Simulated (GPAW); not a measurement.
Runs of GPAW 26.7.0 on K2S. The structure is cubic, space group Fm-3m (No. 225). The conventional cell has a = 7.414 Å, b = 7.414 Å, c = 7.414 Å, α = 90.00°, β = 90.00°, γ = 90.00°. K (site symmetry -43m) has 4 S at 3.21 Å as nearest neighbours. S (site symmetry m-3m) is surrounded by 8 K at 3.21 Å. The cell is a database's computed one.

| task | level | potentials or basis | band path | band points | gap on the mesh (eV) | pressure (GPa) |
| --- | --- | --- | --- | --- | --- | --- |
| band structure | PBEsol | PAW data sets generated in the run's folder for this functional, pw | GXWKGLUWLK,UX | 100 | (b) | -0.6 |
| band structure | LDA | the program's PAW data sets (release 1.2.1) made for this functional, pw | GXWKGLUWLK,UX | 100 | 2.10 | -1.8 |
| band structure | r2SCAN | GPAW PAW data sets (gpaw-data 1.2.1), pw | GXWKGLUWLK,UX | 100 | 2.75 | -0.1 |
| single point | TB-mBJ | GPAW PAW data sets for LDA (gpaw-data 1.2.1), pw | - | - | (a) | - |

Alike in all rows: no spin polarisation; cell as given; k mesh 6 × 6 × 6; cutoff (eV) 600; smearing fermi-dirac 0.05 eV.

**Question.** Estimate the missing entries.

**Answer.** (a) 4.90; (b) 2.27.

Caveats: the PAW data sets were made with another functional, which shifts forces and pressure a little (some runs); a model potential gives levels but no total energy (some runs).

A k mesh can miss the band edges.

Runs at the PBE level aren't shown here.

Wall times with 3 atoms in the input: PBEsol band structure, 93 s; LDA band structure, 1.7 min; TB-mBJ single point, 2.1 min; r2SCAN band structure, 4.3 min. They ran on one thread of Intel Xeon 6975P-C (Granite Rapids). The times give a sense of scale, and aren't a controlled comparison. The hosts were shared with other jobs.
